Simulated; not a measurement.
**¹⁷O nuclear quadrupole resonance in SiO2**

Cell: a computed structure from the Materials Project (it need not be an observed phase), taken as it stands.

Space group P3_121 (No. 152); a = 4.9150, c = 5.4313 Å, γ = 120.00°.

```csv
site,Wyckoff,site symmetry,x,y,z
Si,3a,.2.,0.5311,0.5311,0.0000
O,6c,1,0.2692,0.4134,0.7849
```

One atom of each set is listed.

All values are calculated (DFT, PBE, plane waves and PAW, scalar-relativistic, 420 eV cutoff, Γ-centred 6×6×5 k-points, Fermi–Dirac smearing 0.01 eV), not measured.

¹⁷O: I = 5/2, Q = -25.58 mb (year-2017 value). Static lattice, zero field.

Question: The simulated lines lie at 0.896, 1.70 MHz. What are |C_Q|, η and |V_zz| at O?

Answer: For I = 5/2 and η = 0 the lines are 3|C_Q|/20 and twice that; η pulls their ratio below 2. Here |C_Q| = 5.72 MHz, η = 0.20 and |V_zz| = 9.25 × 10²¹ V/m². The calculation gives V_zz positive; the lines don't show the sign. The site has 2 Si at 1.61–1.62 Å, angle 143°.

At O V_zz runs parallel to the line that joins its two neighbours (within 1°).

The calculated pressure of 6 GPa (PBE) comes partly from the unrelaxed atoms: it is 2.1 GPa once they are relaxed in the same cell. The largest force is 0.3 eV/Å, so the atoms aren't at the calculated equilibrium and relaxing them would move these values.

Of two timed runs behind this (inputs of 9 atoms), the shorter took 17 s of wall time and the longer 44 s, on one thread of Arm Neoverse V1. Launch command: `dft run input.yaml --threads 1 --pin off --max-ram 3072MiB --backend cpu --events-out ev --progress --plain --runs-dir out`. The hosts were shared, so the times are rough. The program was a development build.
